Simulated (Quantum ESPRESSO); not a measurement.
V:

```
V
1.0
     2.60429    0.00000    0.00000
    -1.30215    2.25538    0.00000
     0.00000    0.00000    4.72334
V
2
Cartesian
  0.0000 1.5036 1.1808
  1.3021 0.7518 3.5425
```

This isn't the form of V at room conditions, which is bcc.

Base run:

```yaml
Program: Quantum ESPRESSO 7.5
Functional: PBEsol
Potentials_or_basis: GBRV 1.5 PBEsol
Cutoff: 612 eV
Density_cutoff: 4898 eV
k_mesh: 12 × 12 × 6
Occupations: fermi-dirac, width 0.05 eV
Spin: collinear spin, antiferromagnetic start
Starting_moments: "[2.0, -2.0] μB"
Hubbard_terms: V d U = 6 eV
```

Its results: band gap on the k mesh none (metal or under the smearing width); pressure 47.7 GPa; net moment 0.00 μB per cell; site moments V +3.06, -3.06 μB.

**Question.** The run is repeated on the same cell with these changes: hubbard terms from V d U = 6 eV to V d U = 2 eV. What comes out?

**Answer.** Band gap on the k mesh none (metal or under the smearing width); pressure -0.1 GPa; net moment 0.00 μB per cell; site moments V +0.91, -0.91 μB.

Caveats: the U is typed as a test and isn't derived for this compound; the pressure on the cell as given is tens of GPa (some runs).

Not every run made on this cell is shown here.

Time and hardware: of two timed runs behind this (PBEsol+U single point; inputs of 2 atoms), the shorter needed 24 s of wall time and the longer 34 s, on 2 MPI ranks of Intel Xeon 6975P-C (Granite Rapids). Launch command: `OMP_NUM_THREADS=1 mpirun -n 2 pw.x -nk 2 -in pw.in > pw.out`. The hosts were shared with other jobs, which can slow a run.
